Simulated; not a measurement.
Runs of the program on Al2O3. It takes space group C2/c (No. 15, monoclinic). The conventional cell has a = 8.867 Å, b = 5.740 Å, c = 5.146 Å, α = 90.00°, β = 115.17°, γ = 90.00°. Around Al (site symmetry 1) lie 5 O at 1.78 to 2.02 Å. O (site symmetry 1) is surrounded by 3 Al at 1.78 to 1.89 Å. O (site symmetry 2) has 4 Al at 1.88 to 2.02 Å as nearest neighbours. The cell comes from a database or a generator and needn't be the stable form of this composition.

```tsv
task	level	cell	cutoff (eV)	points for each segment of the path	gap on the mesh (eV)	pressure (GPa)	relaxed volume (Å³/atom)	largest force (eV/Å)
projected density of states	BLYP	as given	420	-	4.74	2.6	-	0.07
relaxation of cell and atoms	r2SCAN+D3(BJ)	relaxed	500	-	5.49	0.0	(d)	-
projected density of states	r2SCAN	as given	500	-	5.25	(c)	-	0.23
projected density of states	LDA	as given	420	-	4.42	-7.3	-	(a)
relaxation of cell and atoms	BLYP	relaxed	420	-	4.63	0.0	12.20	-
relaxation of cell and atoms	r2SCAN+rVV10	relaxed	500	-	(b)	0.0	11.45	0.01
band structure	PBEsol	as given	420	10	4.48	-2.6	-	0.12
```

Alike in all rows: potentials or basis built-in PAW; no spin polarisation; k mesh 6 × 6 × 6; smearing fermi-dirac 0.05 eV.

Q: Estimate the missing entries.

A: (a) 0.37; (b) 5.38; (c) -4.6; (d) 11.42.

Caveats: the PAW data sets come from PBE, with cores solved anew for the run's functional, which leaves a small shift of forces and pressure; the density of states is complete only up to the lowest level of the last band computed (some runs); the plane-wave basis is chosen anew once the cell has moved, so the energies of steps on either side of that aren't comparable (some runs); the potentials were made for another functional, which shifts forces and pressure (some runs).

A k mesh can miss the band edges.

Not every run made on this cell is shown here.

Run times: 7 timed runs behind this (inputs of 10 atoms) took 16 to 67 s of wall time each (median 33 s), on 4 threads of Arm Neoverse V1 or Arm Neoverse V2. For example: PBEsol band structure, 16 s; BLYP cell relaxation, 56 s; r2SCAN+D3(BJ) cell relaxation, 67 s. Launch command: `dft run input.yaml --threads 4 --pin off --max-ram 11264MiB --backend cpu --events-out ev --progress --plain --runs-dir out`. Each time covers all that its run computed. The hosts were shared, and the program was a development build.
